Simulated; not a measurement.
**RbLaS₂: levels and charges under dearer methods**

A database entry relaxed whole under r2SCAN at zero pressure (R-3m, No. 166):

```
CELL_PARAMETERS angstrom
2.15908 1.24655 7.65134
-2.15908 1.24655 7.65134
0.00000 -2.49309 7.65134
ATOMIC_POSITIONS crystal
Rb 0.00000 0.00000 0.00000
La 0.50000 0.50000 0.50000
S 0.23312 0.23312 0.23312
S 0.76688 0.76688 0.76688
```

Its volume is 30.89 Å³ an atom, +1.1 % against the entry's 30.54, a measured cell (1996, 293 K).

Single points on this cell with plane-wave PAW DFT (r2SCAN 500 eV, hybrids 420 eV; fermi-dirac occupations of width 0.020 eV; no moments): r2SCAN on a 8×8×8 Γ-centred mesh; r2SCAN with spin-orbit coupling on a 6×6×6 Γ-centred mesh; HSE06 on a 4×4×4 Γ-centred mesh; PBE0 on a 4×4×4 Γ-centred mesh.

Task: What does each level give for gap and charges?

Result: The runs give:

```tsv
level	gap (eV), or kind	pressure (GPa)	Bader charge of Rb (e)	Bader charge of La (e)	Bader charge of S (e)
r2SCAN	3.00	0.0	+0.81	+1.94	-1.37
r2SCAN with spin-orbit coupling	2.96	0.0	+0.81	+1.94	-1.37
HSE06	3.50	-0.2	+0.80	+1.97	-1.39
PBE0	4.21	-0.3	+0.81	+1.98	-1.39
```

Under r2SCAN the gap is 3.00 eV, over mesh and band path. HSE06 moves it by +0.50 eV and PBE0 by +1.21 eV; PBE0 keeps its exact exchange at long range, which widens the gap over HSE06's by 0.71 eV on their common mesh. Spin-orbit coupling moves the r2SCAN gap by -0.04 eV. The charge on La goes from +1.94 to +1.97 e under HSE06.

Caveats: the relaxation kept the start's symmetry; HSE06 is read on its mesh and at the zone's corners, PBE0 on its mesh alone; hybrid pressures are good to a few tenths of a GPa; pressure is positive in compression.

Time and hardware: 5 timed runs behind this (inputs of 4 atoms) needed 36 s to 2.8 min of wall time each (median 72 s), on 2 threads of Arm Neoverse V1. Launch command: `dft run input.yaml --threads 2 --pin off --max-ram 5632MiB --backend cpu --events-out ev --progress --plain --runs-dir out`. The hosts were shared with other jobs. The program was a development build.
